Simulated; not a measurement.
A crystal relaxed with r2SCAN has space group Ama2 (No. 40) and a = 8.296 Å, b = 8.790 Å, c = 4.977 Å.

| atom | site | x | y | z |
| --- | --- | --- | --- | --- |
| Xx | 8c | 0.9373 | 0.3355 | 0.9955 |
| O | 4a | 0.0000 | 0.0000 | 0.3967 |
| O | 8c | 0.5418 | 0.2159 | 0.7528 |
| O | 4b | 0.2500 | 0.1571 | 0.5798 |

With r2SCAN the gap is 6.41 eV and direct, at Γ. The HSE06 gap is direct at Γ: 7.56 eV. The PBE gap is direct at Γ: 5.79 eV. Meshes: r2SCAN 4×6×6, HSE06 2×4×4, PBE 4×6×6. r2SCAN's ε∞ is 2.1 along all three axes, to this precision.

Task: Which element is Xx?
A. Ge
B. Si
C. Pb
D. Sn

Result: B. Xx is Si: SiO2 (Ama2) from a database structure. Around Si lie 4 O at 1.61 Å; around O lie 2 Si at 1.61 Å.

The values are computed, spin-unpolarised, and not measurements.

The meshes of the hybrids are coarse, so their gaps aren't converged to the digits shown.

For a response run the program warns that the ground state's bands aren't all converged, so ε∞ carries an extra error.

Run times: 7 timed runs behind this (inputs of 12 atoms) took 2.6 to 51 s of wall time each (median 11 s), on one NVIDIA H100 GPU, with 2 threads of AMD EPYC 7R13 (Zen 3). The hosts were shared with other jobs. The program was a development build.
